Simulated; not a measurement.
# Bi2S2O: computed properties

These are results of an electronic-structure code, DFT r2SCAN, scalar-relativistic, plane waves, PAW, not measurements.

Plane waves to 500 eV, a k mesh through Γ of 8×8×2 on the computed 10-atom cell and Gaussian smearing (0.02 eV); no spin polarisation.

The structure is relaxed at this level of theory with its symmetry kept. Whether it is the stable form of this composition wasn't checked.

```yaml
crystal:
  lattice:
    - [3.95953, 0.00000, 0.00000]
    - [0.00000, 3.95953, 0.00000]
    - [0.00000, 0.00000, 14.06764]
  atoms:
    - { symbol: Bi, position: [0.00000, 0.50000, 0.86526] }
    - { symbol: Bi, position: [0.50000, 0.00000, 0.13474] }
    - { symbol: Bi, position: [0.50000, 0.00000, 0.58882] }
    - { symbol: Bi, position: [0.00000, 0.50000, 0.41118] }
    - { symbol: S, position: [0.50000, 0.00000, 0.89257] }
    - { symbol: S, position: [0.00000, 0.50000, 0.10743] }
    - { symbol: S, position: [0.00000, 0.50000, 0.68703] }
    - { symbol: S, position: [0.50000, 0.00000, 0.31297] }
    - { symbol: O, position: [0.00000, 0.00000, 0.50000] }
    - { symbol: O, position: [0.50000, 0.50000, 0.50000] }
```

| Property | Result |
| --- | --- |
| Space group | P4/nmm (No. 129) |
| Volume per atom | 22.06 Å³ |
| Formation energy from the elements' standard states (uncorrected) | -0.743 eV/atom |
| Generalised Kohn–Sham band gap | 1.13 eV, direct at (0.000, 0.478, 0.000) |
| Löwdin character of the top 1 eV of the valence band | S 3p 73 %, O 2p 11 %, Bi 6s 9 % |
| Löwdin character of the lowest 1 eV of the conduction band | Bi 6p 67 %, S 3p 16 %, S 3s 9 %, unprojected 5 % |
| Electron masses at the edge by Cartesian direction of the standard setting (m_e; degenerate bands sorted by energy; no spin-orbit coupling) | x: 0.14; y: 0.15; z: 15 |
| Hole masses at the edge by Cartesian direction of the standard setting (m_e; degenerate bands sorted by energy; no spin-orbit coupling) | x: 0.093; y: 0.18; z: 9.1 |
| Bulk modulus | 58 GPa |
| Its pressure derivative | 6.7 |
| Bader charges (e) | Bi (2 in the cell) 1.33, Bi (2 in the cell) 1.84, S (2 in the cell) -0.97, S (2 in the cell) -0.97, O (2 in the cell) -1.23 |

Spin-orbit coupling is left out, which matters for the bands of heavy elements.

Cost: 9 runs of about 42 core-minutes in all, on Arm Neoverse V2 (shared hosts).